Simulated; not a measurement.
## H₂SeO₄ — O-17 NMR of the central transition

Cell: an entry of the Crystallography Open Database (COD), ions relaxed with PBE at fixed cell.

Space group P2_12_12_1 (No. 19); a = 4.6233, b = 8.1807, c = 8.5416 Å.

```
site  Wyckoff  site symmetry       x       y       z
  H1       4a              1  0.1876  0.2732  0.2928
  H5       4a              1  0.7389  0.5410  0.4902
  Se       4a              1  0.1857  0.5386  0.3770
 O13       4a              1  0.3416  0.3556  0.3252
 O17       4a              1  0.9285  0.4792  0.5120
 O21       4a              1  0.4509  0.6373  0.4607
 O25       4a              1  0.0349  0.6268  0.2268
```

One atom of each set is listed.

Computed with an electronic-structure code: DFT, PBE, plane waves and PAW, scalar-relativistic, 420 eV cutoff, Γ-centred 5×3×3 k-points, Fermi–Dirac smearing 0.02 eV.

O-17 has I = 5/2 and Q = -25.58 mb (Pyykkö 2018); at 7.05 T its Larmor frequency is ν₀ = 40.7 MHz. Only the quadrupole interaction is simulated: positions count from each site's isotropic chemical shift, and shift anisotropy, dipolar and J coupling are left out.

Q: Give C_Q, η, the quadrupolar product P_Q = |C_Q|(1 + η²/3)^½, the second-order isotropic shift and the breadth of the pattern (static powder) for each O site.

A: 

```tsv
site	first shell	C_Q (MHz)	η	P_Q (MHz)	δ_QIS (ppm)	breadth (kHz)
O13	1 H at 1.02 Å, 1 Se at 1.72 Å, angle 111°	-9.94	0.90	11.2	-455	139
O17	1 H at 1.03 Å, 1 Se at 1.73 Å, angle 109°	-9.95	0.84	11.1	-444	135
O21	1 Se at 1.63 Å; also 1 H at 1.57 Å	-11.6	0.15	11.6	-487	116
O25	1 Se at 1.63 Å; also 1 H at 1.59 Å	-11.5	0.14	11.5	-483	115
```

δ_QIS = −(ν_Q²/30ν₀²)[I(I+1) − 3/4](1 + η²/3) × 10⁶ ppm with ν_Q = 3|C_Q|/[2I(2I−1)]; it falls as 1/B₀² in ppm, and the breadth as 1/B₀ in kHz.

At O21 and O25 V_zz points along its bond to Se (within 3°) in each case.

The run behind this (28 atoms in its input) needed 86 s of wall time on 4 threads of Arm Neoverse V2, with a peak memory of 1.3 GiB. Launch command: `dft run input.yaml --threads 4 --pin off --max-ram 8192MiB --backend cpu --events-out ev --progress --plain --runs-dir out`. The host was shared with other jobs. The program was a development build.
